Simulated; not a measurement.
## Computed properties of ZrRu

```yaml
crystal:
  lattice:
    - [3.25000, 0.00000, 0.00000]
    - [0.00000, 3.25000, 0.00000]
    - [0.00000, 0.00000, 3.25000]
  atoms:
    - { symbol: Zr, position: [0.50000, 0.50000, 0.50000] }
    - { symbol: Ru, position: [0.00000, 0.00000, 0.00000] }
```

Atom numbers follow the list: Zr1, Ru2.

The cell is COD entry 1539013, as deposited and not checked against the literature; nothing was relaxed.

All numbers are computed: DFT, PBE, all-electron LAPW, scalar-relativistic; DFT, PBE, PAW with the program's default frozen-core files, scalar-relativistic.

For LAPW: a Γ-centred 13×13×13 k mesh, Fermi–Dirac smearing of 0.08 eV, basis error target 0.25 meV/atom, no spin polarisation. PAW takes a cutoff of 420 eV at this cell. The runs share mesh, smearing and spin set-up. Values come from LAPW unless marked.

```
Pressure at this cell                                                                                                  : 3.53 GPa
Band gap                                                                                                               : none: bands cross the Fermi level, a metal
Density of states at the Fermi level (0.2 eV bin)                                                                      : 0.48 states/eV per cell
Löwdin charges (with 0.14 e of the cell spilling out of the atomic basis, so their sizes and signs hang on that basis) : Zr1 0.27, Ru2 -0.13 e
Bader charges (from the PAW run)                                                                                       : Zr1 +1.41, Ru2 -1.41 e
Volume per atom                                                                                                        : 17.16 Å³
```

Cost: of two timed runs behind this (inputs of 2 atoms), the shorter took 15 s of wall time and the longer 49 s, on one thread of Intel Xeon Platinum 8488C (Sapphire Rapids). Launch command: `dft run input.yaml --threads 1 --pin off --max-ram 2048MiB --backend cpu --events-out ev --progress --plain --runs-dir out`. The hosts were shared, so the times are rough. The program was a development build.
